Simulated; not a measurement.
# RbCaH3: what changed settings do

The reference input for the program (plane-wave DFT with PAW):

```yaml
crystal:
  lattice:
    - [4.547, 0.0, 0.0]
    - [0.0, 4.547, 0.0]
    - [0.0, 0.0, 4.547]
  atoms:
    - { symbol: Rb, position: [0.0, 0.0, 0.0] }
    - { symbol: Ca, position: [0.5, 0.5, 0.5] }
    - { symbol: H, position: [0.0, 0.5, 0.5] }
    - { symbol: H, position: [0.5, 0.0, 0.5] }
    - { symbol: H, position: [0.5, 0.5, 0.0] }
basis:
  ecutwfc: 420
kpoints:
  mp_grid: { grid: [4, 4, 4] }
hamiltonian:
  xc: pbe
scf:
  occupations: { method: gaussian, width: 0.1 }
output:
  forces: true
  stress: true
  eigenvalues: true
```

Command:

```bash
dft run input.yaml --threads 1 --pin off --max-ram 1331MiB --backend cpu --events-out ev --progress --plain --runs-dir out
```

The run converges in 6 SCF iterations on 10 irreducible k-points: pressure -0.12 GPa, gap on the sampled k-points 3.28 eV.

These settings were drawn at random to show what each does; none of the numbers is a converged property of the crystal. Each trial's input is given as a difference from the reference's; energies are extrapolated to zero smearing where there is one, and pressure is positive in compression. Charged cells sit in a uniform background, and their pressures hang on that convention.

Trial 1:

```diff
-basis:
-  ecutwfc: 420
+basis: {}
 kpoints:
-  mp_grid: { grid: [4, 4, 4] }
+  mp_grid: { kspacing: 0.66 }
 hamiltonian:
+  pseudopotentials: { kind: nc }
 scf:
+  eigensolver: { real_solve: false }
+  max_iter: 98
```

The run converges in 7 SCF iterations on 4 irreducible k-points: at 980 eV, the cutoff that these potentials take when none is typed, pressure -0.15 GPa, gap on the sampled k-points 4.11 eV.

Trial 2:

```diff
 crystal:
   lattice:
-    - [4.547, 0.0, 0.0]
-    - [0.0, 4.547, 0.0]
-    - [0.0, 0.0, 4.547]
+    - [4.317339577, 0.0, 0.0]
+    - [0.0, 4.317339577, 0.0]
+    - [0.0, 0.0, 4.317339577]
+total_charge: 0.1
 basis:
+  ecutrho_ratio: 4
+  xc_grid: 1
 kpoints:
-  mp_grid: { grid: [4, 4, 4] }
+  mp_grid: { grid: [1, 1, 1], shift: [0, 0, 0.5] }
 hamiltonian:
-  xc: pbe
+  xc: pw92
 scf:
+  mixing: { preconditioner: true }
+  initial_density: { chi_scale: 0, normalization: atom }
+  max_iter: 99
+magnetization:
+  spin_polarized: true
+  initial_magnetization: 5.0
+  spin_locking: { lock_magnetization: hard }
```

The program refuses the input:

```text
Error: YAML parse error: error: line 23 column 29: unknown variant `true`, expected one of auto, none, kerker, kerker_dos, resta, local_kerker, ldos
```

Next try, with these keys changed back:

```diff
 scf:
-  mixing: { preconditioner: true }
-  initial_density: { chi_scale: 0, normalization: atom }
```

The run converges in 10 SCF iterations on 1 irreducible k-point: pressure 9.93 GPa (with the neutralising background of the charged cell), no gap, cell moment 5.00 μB. It warns that the SCF threshold is loose for the stress.

Trial 3:

```diff
 hamiltonian:
+  dispersion: d3bj
 scf:
-  occupations: { method: gaussian, width: 0.1 }
+  occupations: { method: tetrahedron_uncorrected }
```

The run converges in 6 SCF iterations on 10 irreducible k-points: pressure -1.13 GPa, gap on the sampled k-points 3.28 eV. It warns that the printed bands weren't solved further after the SCF.

Trial 4 (volume scaled):

```diff
 crystal:
   lattice:
-    - [4.547, 0.0, 0.0]
-    - [0.0, 4.547, 0.0]
-    - [0.0, 0.0, 4.547]
+    - [4.6507130767, 0.0, 0.0]
+    - [0.0, 4.6507130767, 0.0]
+    - [0.0, 0.0, 4.6507130767]
   atoms:
-    - { symbol: H, position: [0.0, 0.5, 0.5] }
+    - { symbol: H, position: [0.0, 0.5, 0.5], spin: 1.0 }
 basis:
-  ecutwfc: 420
+  ecutwfc: 280
+  ecutrho_ratio: 6
+  precision: f64
 kpoints:
-  mp_grid: { grid: [4, 4, 4] }
+  mp_grid: { grid: [1, 1, 2], shift: [0, 0, 0.5] }
 scf:
+  lower_state_search: "off"
+  n_extra_bands: 8
+  convergence: { dr2_threshold: "1e-9 eV" }
 output:
+  populations: true
+magnetization:
+  spin_polarized: true
```

The run converges in 13 SCF iterations on 1 irreducible k-point: energy 277 meV per atom below the reference, pressure -5.11 GPa, gap on the sampled k-points 6.08 eV, cell moment 0.00 μB. It warns that the cutoff lies under the recommended one, 420 eV for these potentials; that the starting moments were lost; that the SCF threshold is loose for the stress; that the mesh lowers the symmetry.

Trial 5:

```diff
 basis:
-  ecutwfc: 420
+  ecutwfc: 500
+  ecutrho_ratio: 10
 kpoints:
-  mp_grid: { grid: [4, 4, 4] }
+  mp_grid: { kspacing: 0.88 }
 scf:
+  eigensolver: { mixed_precision: false }
+  max_iter: 79
```

The run converges in 6 SCF iterations on 4 irreducible k-points: energy 15.9 meV per atom above the reference, pressure 0.35 GPa, gap on the sampled k-points 3.27 eV.

Trial 6 (volume scaled):

```diff
 crystal:
   lattice:
-    - [4.547, 0.0, 0.0]
-    - [0.0, 4.547, 0.0]
-    - [0.0, 0.0, 4.547]
+    - [4.3240539573, 0.0, 0.0]
+    - [0.0, 4.3240539573, 0.0]
+    - [0.0, 0.0, 4.3240539573]
   atoms:
-    - { symbol: Rb, position: [0.0, 0.0, 0.0] }
+    - { symbol: Rb, position: [0.0, 0.0, 0.0], spin: -2.0 }
+total_charge: 2
 kpoints:
-  mp_grid: { grid: [4, 4, 4] }
+  mp_grid: { kspacing: 1.0 }
 scf:
-  occupations: { method: gaussian, width: 0.1 }
+  occupations: { method: tetrahedron }
+  lower_state_search: "off"
 output:
+  populations: true
+magnetization:
+  spin_polarized: true
```

The run converges in 13 SCF iterations on 4 irreducible k-points: pressure 24.20 GPa (with the neutralising background of the charged cell), no gap, cell moment -2.00 μB. It warns that the printed bands weren't solved further after the SCF; that the state wasn't tested for a lower one; that forces and stress under tetrahedra may miss the energy's slope.

Run times: 7 of the runs behind this (inputs of 5 atoms) took 1.7 to 4.4 s of wall time each (median 2.6 s), on one thread (processor not recorded). For example: PBE+D3(BJ) single point, 2.5 s; PBE single point (5 runs), 2.1 to 4.4 s each. Each time covers all that its run computed. The program was a development build.
